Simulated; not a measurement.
Here is a calculation.

input.yaml

```yaml
crystal:
  lattice:
    - [3.17, 0.0, 0.0]
    - [-1.585, 2.74530053, 0.0]
    - [0.0, 0.0, 3.533]
  atoms:
    - { symbol: Zr, position: [0.0, 0.0, 0.0] }
    - { symbol: B, position: [0.6666666667, 0.3333333333, 0.5] }
    - { symbol: B, position: [0.3333333333, 0.6666666667, 0.5] }
kpoints:
  mp_grid: { grid: [10, 10, 8] }
  band_path:
    path:
      - [0.0, 0.0, 0.0]
      - [0.5, 0.0, 0.0]
      - [0.3333333333, 0.3333333333, 0.0]
      - [0.0, 0.0, 0.0]
      - [0.0, 0.0, 0.5]
      - [0.5, 0.0, 0.5]
      - [0.3333333333, 0.3333333333, 0.5]
      - [0.0, 0.0, 0.5]
    npoints: 6
scf:
  occupations: { method: fermi_dirac, width: 0.05 }
hamiltonian:
  xc: r2scan
  pseudopotentials: { kind: all_electron, lapw: { basis_error: 0.002 } }
output:
  forces: true
  stress: true
  eigenvalues: true
```

Potentials or basis: all-electron LAPW, scalar-relativistic.

Run with:

```console
$ dft run input.yaml --threads 2 --pin off --max-ram 8192MiB --backend cpu --events-out ev --progress --plain --runs-dir out
```

Question: What does it give for the pressure?

Answer: 0.8 GPa.

Question: Estimate the band gap along the path.

Answer: None (metal or under the smearing width).

Levels at the corners of the path, in eV from the Fermi level:
| point | band 17 | band 18 | band 19 | band 20 | band 21 | band 22 | band 23 | band 24 |
| --- | --- | --- | --- | --- | --- | --- | --- | --- |
| Γ | -2.71 | -2.71 | -2.60 | -2.53 | 3.68 | 3.68 | 4.51 | 4.51 |
| M | -9.16 | -4.06 | -3.22 | -2.72 | 2.37 | 2.52 | 5.21 | 5.32 |
| K | -8.36 | -7.19 | -2.54 | -2.54 | 1.68 | 1.68 | 3.43 | 9.02 |
| Γ | -2.71 | -2.71 | -2.60 | -2.53 | 3.68 | 3.68 | 4.51 | 4.51 |
| A | -7.34 | -0.98 | -0.98 | 0.44 | 0.44 | 0.92 | 0.92 | 2.06 |
| L | -7.48 | -4.82 | -4.31 | -2.19 | 4.05 | 4.28 | 5.59 | 6.58 |
| H | -9.32 | -5.20 | -2.85 | -2.85 | 4.39 | 6.35 | 6.35 | 6.93 |
| A | -7.34 | -0.98 | -0.98 | 0.44 | 0.44 | 0.92 | 0.92 | 2.06 |

The r2SCAN band structure behind this (3 atoms in its input) took 7.2 s on 2 threads of Arm Neoverse V2, with a peak memory of 0.35 GiB. The host was shared with other jobs. The program was a development build.
